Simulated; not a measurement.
## How far is PAW off for BaAlGeH?

```
Ba Al Ge H
1.0
     4.38232    0.00000    0.00000
    -2.19116    3.79520    0.00000
     0.00000    0.00000    5.25005
Ba Al Ge H
1 1 1 1
Direct
  0.33333 0.66667 0.09902
  0.00000 0.00000 0.64135
  0.66667 0.33333 0.55274
  0.00000 0.00000 0.97289
```

Atoms are numbered in the order listed.

Structure from Materials Project entry mp-1207108 (possibly hypothetical), not relaxed further.

No spin–orbit coupling, which matters for the heavy atoms here.

Levels of theory: DFT, PBEsol, PAW with the program's default frozen-core files, scalar-relativistic; DFT, PBEsol, all-electron LAPW, scalar-relativistic.

For PAW: a Γ-centred 7×7×5 k mesh, Fermi–Dirac smearing of 0.02 eV, cutoff 420 eV, no spin polarisation; the PAW files were made with PBE, and the program remakes their frozen cores for this functional. LAPW targets a basis error of 0.5 meV/atom. The runs share mesh, smearing and spin set-up. Plane-wave (PAW) pressures include the program's estimate of the Pulay term.

Stress and pressure are positive in compression.

Levels count from the top of the valence band.

```tsv
quantity	PAW	LAPW
pressure (GPa)	-2.35	-2.35
stress xx (GPa)	-2.42	-2.42
stress zz (GPa)	-2.20	-2.21
force on Ba1, z (eV/Å)	0.036	0.036
force on Al2, z (eV/Å)	-0.077	-0.073
force on Ge3, z (eV/Å)	-0.013	-0.013
force on H4, z (eV/Å)	0.054	0.050
band gap (eV)	0.762	0.761
highest filled level at Γ (eV)	-0.370	-0.371
lowest empty level at Γ (eV)	1.087	1.087
highest filled level at L (eV)	-0.756	-0.757
lowest empty level at L (eV)	1.664	1.665
```

PAW's pressure differs from the LAPW value by about 0.01 GPa or less.

Of two timed runs behind this (inputs of 4 atoms), the shorter needed 6.8 s of wall time and the longer 37 s, on one thread of Intel Xeon 6975P-C (Granite Rapids). Launch command: `dft run input.yaml --threads 1 --pin off --max-ram 4096MiB --backend cpu --events-out ev --progress --plain --runs-dir out`. The hosts were shared with other jobs. The program was a development build.
